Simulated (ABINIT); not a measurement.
Runs of ABINIT 10.8.3 (patched build) on NbB2. Symmetry: P6/mmm, No. 191, hexagonal system. Conventional cell: a = 3.086 Å, b = 3.086 Å, c = 3.306 Å, α = 90.00°, β = 90.00°, γ = 120.00°. Nb (site symmetry 6/mmm) has 12 B at 2.43 Å as nearest neighbours. B (site symmetry -6m2) has 3 B at 1.78 Å as nearest neighbours. 

| task | level | potentials or basis | spin | cell | cutoff (eV) | fine-grid cutoff | cell freedom (optcell) | cutoff smearing ecutsm (Ha) | optimiser (ionmov) | force stop (Ha/bohr) | gap on the mesh (eV) | V0 of scaled cells (Å³/atom) | B0 (GPa) |
| --- | --- | --- | --- | --- | --- | --- | --- | --- | --- | --- | --- | --- | --- |
| equation of state | revPBE | JTH PAW PBE v2.0 | off | as given | 408 | 816.342 eV | - | - | - | - | - | 9.38 | 281 |
| band structure | PBEsol | JTH PAW PBE v2.0 | SOC, no magnetisation | as given | 408 | 816.342 eV | - | - | - | - | none | - | - |
| equation of state | LDA | JTH PAW LDA v2.0 | off | as given | 272 | 544.228 eV | - | - | - | - | - | (a) | 313 |
| relaxation of cell and atoms | HCTH407 | JTH PAW PBE v2.0 | off | relaxed to 5 GPa | 408 | 816.342 eV | 2 | 0.5 | 22 | 5e-05 | none | - | - |
| band structure | LDA | JTH PAW LDA v2.0 | off | as given | 408 | 816.342 eV | - | - | - | - | none | - | - |
| band structure | revPBE | JTH PAW PBE v2.0 | off | as given | 408 | 816.342 eV | - | - | - | - | none | - | - |
| band structure | RPBE | JTH PAW PBE v2.0 | off | as given | 408 | 816.342 eV | - | - | - | - | none | - | - |
| band structure | HCTH407 | JTH PAW PBE v2.0 | off | as given | 408 | 816.342 eV | - | - | - | - | none | - | - |

Alike in all rows: k mesh 10 × 10 × 8; smearing fermi-dirac 0.05 eV.

Fill in the values left out.

(a) 8.94.

Caveats: the atomic spheres overlap; the PAW data sets were made with another functional, which shifts forces and pressure a little (some runs); pressures at fixed basis lie under the slope of the energies (some runs); the cell was scaled at fixed shape and fractional positions, which overstates the stiffness of a crystal with free parameters, most of all of layers and chains (some runs).

A k mesh can miss the band edges, and rows without SOC leave out spin-orbit coupling on Nb.

A gap of «none» marks a metal or a gap under the smearing width.

Runs at the PBE level aren't shown here.

Timing: 8 timed runs behind this (inputs of 3 atoms) took 25 s to 2.2 min of wall time each (median 41 s), on one thread of Arm Neoverse V1. Among them: LDA band structure, 25 s; RPBE band structure, 27 s; HCTH407 band structure, 34 s; LDA equation of state, 48 s; HCTH407 cell relaxation, 1.9 min; PBEsol band structure with spin-orbit coupling, 2.2 min. Launch command: `abinit run.abi > log 2>&1`. This isn't a like-for-like benchmark. The hosts were shared with other jobs.
